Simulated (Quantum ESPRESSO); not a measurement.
**AlAs in Quantum ESPRESSO: the effect of functional**

The system is AlAs.

```
As Al
1.0
     0.00000    2.83040    2.83040
     2.83040    0.00000    2.83040
     2.83040    2.83040    0.00000
As Al
1 1
Direct
  0.75000 0.75000 0.75000
  0.00000 0.00000 0.00000
```

Alike in all runs:

```yaml
Program: Quantum ESPRESSO 7.5
Task: band structure
Potentials_or_basis: SG15 PBE 1.2
Cutoff: 1020 eV
Density_cutoff: 4082 eV
k_mesh: 6 × 6 × 6
Occupations: fermi-dirac, width 0.05 eV
Spin: no spin polarisation
```

| functional | gap on the mesh (eV) | pressure (GPa) |
| --- | --- | --- |
| r2SCAN | 1.69 | 2.0 |
| SCAN | 1.68 | 1.7 |
| revTPSS | ? | ? |
| rSCAN | 1.68 | 1.9 |

Task: What does the run with functional revTPSS give?

Result: gap on the mesh 1.37 eV; pressure 2.6 GPa.

Caveats: the potentials were made for another functional, which shifts forces and pressure.

Runs at the PBE level aren't shown here.

Timing: 4 timed runs behind this (inputs of 2 atoms) needed 6.5 to 7 min of wall time each, on one thread of Intel Xeon Platinum 8223CL (Skylake/Cascade Lake). The hosts were shared, so the times are rough.
